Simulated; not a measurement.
## InBi

The computed numbers are results of r²SCAN, scalar-relativistic (no spin polarisation) in a plane-wave PAW code at 500 eV, 8×8×8 k-mesh, Gaussian smearing of 0.05 eV; PAW files: the program's generated set soft_2.

```yaml
crystal:
  lattice:
    - [4.84870, 0.00000, 0.00000]
    - [0.00000, 4.84870, 0.00000]
    - [0.00000, 0.00000, 5.38280]
  atoms:
    - { symbol: In, position: [0.00000, 0.00000, 0.00000] }
    - { symbol: In, position: [0.50000, 0.50000, 0.00000] }
    - { symbol: Bi, position: [0.00000, 0.50000, 0.35386] }
    - { symbol: Bi, position: [0.50000, 0.00000, 0.64614] }
```

The chain of runs began from a cell as deposited in COD, expanded in volume. Of that entry: the entry's cell lengths or inner coordinates differ somewhat from later room-temperature determinations. The relaxation kept the space group but changed the cell's proportions, one axis by 9 % at equal volume, so the results may not describe the measured structure. The database's entry of this formula in the relaxed cell's space group, P4/nmm, has axes of 5.005 × 5.005 × 4.771 Å and 29.88 Å³/atom (1963), the relaxed one 4.849 × 4.849 × 5.383 Å and 31.64.

The cell above was scaled in volume, and shape and atoms were relaxed at each volume within its symmetry. Energies are counted from the cell above.

| V (Å³/atom) | ΔE (meV/atom) | P (GPa) |
| --- | --- | --- |
| 30.37 | 4.4 | 1.20 |
| 31.00 | 1.1 | 0.54 |
| 31.64 | 0.0 | 0.00 |
| 32.27 | 0.8 | -0.45 |
| 32.90 | 3.3 | -0.89 |
| 33.85 | 9.5 | -1.22 |

(1) What do the points give for the equilibrium volume, the bulk modulus and its pressure derivative (third-order Birch–Murnaghan)?

Answer:

(1) V0 = 31.67 Å³/atom, B0 = 24 GPa, B0′ isn't fixed: the energies give 6.5, and a fit of the pressures differs by over 0.35.

B0·V0 = 23.9 GPa × 31.67 Å³ = 4.73 eV/atom sets the scale: near the minimum ΔE ≈ ½ B0 V0 x², with x = V/V0 − 1, and a pressure of 0.24 GPa squeezes the volume by about 1 %. At the ends of the curve: x = −4.1 % predicts 3.9 meV/atom and the run gives 4.4; x = +6.9 % predicts 11.3 meV/atom and the run gives 9.5. The curve is steeper than the parabola on the compressed side and flatter on the expanded side: the bulk modulus rises with pressure.

For elements this heavy, spin–orbit coupling would shift levels and gaps; it isn't included here. The run is a metal.

Wall times with 4 atoms in the input, where recorded: r2SCAN fixed-volume relaxation (5 runs), 15 to 21 s each; r2SCAN single point, 18 s. They ran on 4 threads of AMD EPYC 9R45 (Zen 5). Launch command: `dft run input.yaml --threads 4 --pin off --max-ram 7168MiB --backend cpu --events-out ev --progress --plain --runs-dir out`. This isn't a like-for-like benchmark. The hosts were shared with other jobs. The program was a development build.
